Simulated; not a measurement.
## NaGa$_{4}$: computed DOS

```cif
data_structure
_symmetry_space_group_name_H-M 'P 1'
_symmetry_Int_Tables_number 1
_cell_length_a 6.3420
_cell_length_b 6.3420
_cell_length_c 6.3420
_cell_angle_alpha 141.105
_cell_angle_beta 141.105
_cell_angle_gamma 56.179
_cell_volume 99.78
loop_
_atom_site_label
_atom_site_type_symbol
_atom_site_fract_x
_atom_site_fract_y
_atom_site_fract_z
_atom_site_occupancy
Na1 Na 0.00000 0.00000 0.00000 1
Ga1 Ga 0.38100 0.38100 0.00000 1
Ga2 Ga 0.61900 0.61900 0.00000 1
Ga3 Ga 0.75000 0.25000 0.50000 1
Ga4 Ga 0.25000 0.75000 0.50000 1
```

The runs use the primitive cell with vectors (-2.111, 2.111, 5.595), (2.111, -2.111, 5.595), (2.111, 2.111, -5.595) Å, to which the k mesh refers.

The cell comes from COD entry 2106081, which wasn't checked; take it as a given geometry.

All numbers below come from DFT, PBE, all-electron LAPW, scalar-relativistic.

Numerical set-up: a Γ-centred 9×9×11 k mesh, Fermi–Dirac smearing of 0.05 eV, basis error target 0.5 meV/atom, no spin polarisation; this mesh doesn't keep the crystal's whole symmetry, which leaves small spurious terms.

States per eV and cell, averaged over 0.6 eV, from -9.4 to 5.4 eV, with energies (bin centres) from the Fermi level; empty bins are left out. 

```json
{"E (eV)": "-9.2", "total": "0.78"}
{"E (eV)": "-8.6", "total": "0.82"}
{"E (eV)": "-8.0", "total": "0.77"}
{"E (eV)": "-7.4", "total": "1.39"}
{"E (eV)": "-6.8", "total": "1.07"}
{"E (eV)": "-6.2", "total": "0.65"}
{"E (eV)": "-5.6", "total": "1.04"}
{"E (eV)": "-5.0", "total": "1.66"}
{"E (eV)": "-4.4", "total": "0.93"}
{"E (eV)": "-3.8", "total": "1.28"}
{"E (eV)": "-3.2", "total": "1.27"}
{"E (eV)": "-2.6", "total": "1.53"}
{"E (eV)": "-2.0", "total": "1.78"}
{"E (eV)": "-1.4", "total": "2.14"}
{"E (eV)": "-0.8", "total": "2.07"}
{"E (eV)": "-0.2", "total": "1.54"}
{"E (eV)": "0.4", "total": "1.21"}
{"E (eV)": "1.0", "total": "1.15"}
{"E (eV)": "1.6", "total": "2.26"}
{"E (eV)": "2.2", "total": "2.06"}
{"E (eV)": "2.8", "total": "1.93"}
{"E (eV)": "3.4", "total": "2.27"}
{"E (eV)": "4.0", "total": "2.60"}
{"E (eV)": "4.6", "total": "2.57"}
{"E (eV)": "5.2", "total": "2.37"}
```

Cost: the run behind this (5 atoms in its input) took 3.3 min of wall time on 2 threads (processor not recorded). The program was a development build.
